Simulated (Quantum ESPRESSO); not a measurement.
TlBi2:

```
CELL_PARAMETERS angstrom
5.70866 0.00000 0.00000
-2.85433 4.94385 0.00000
0.00000 0.00000 3.39376
ATOMIC_POSITIONS crystal
Bi 0.33333 0.66667 0.50000
Bi 0.66667 0.33333 0.50000
Tl 0.00000 0.00000 0.00000
```

The cell is a database's computed one.

Base run:

```yaml
Program: Quantum ESPRESSO 7.5
Functional: PBEsol
Potentials_or_basis: PseudoDojo 0.4.1 SR PBEsol standard
Cutoff: 898 eV
Density_cutoff: 3592 eV
k_mesh: 6 × 6 × 8
Occupations: fermi-dirac, width 0.05 eV
Spin: no spin polarisation
```

Its results: band gap on the k mesh none (metal or under the smearing width); pressure -1.9 GPa.

**Question.** The run is repeated on the same cell with these changes: potentials or basis from PseudoDojo 0.4.1 SR PBEsol standard to PseudoDojo 0.4 FR PBEsol standard; spin from no spin polarisation to spin-orbit coupling, no magnetisation. What comes out?

**Answer.** Band gap on the k mesh none (metal or under the smearing width); pressure -1.0 GPa.

Caveats: some levels on the path didn't converge (some runs); spin-orbit coupling is left out, which moves the levels of the heavy elements (some runs).

Not every run made on this cell is shown here.

Wall time of the runs with 3 atoms in the input: PBEsol band structure, 2.3 min on 2 MPI ranks of Arm Neoverse V2; PBEsol band structure with spin-orbit coupling, 25 min on one thread of AMD EPYC (Zen 3). The times give a sense of scale, and aren't a controlled comparison. The hosts were shared with other jobs.
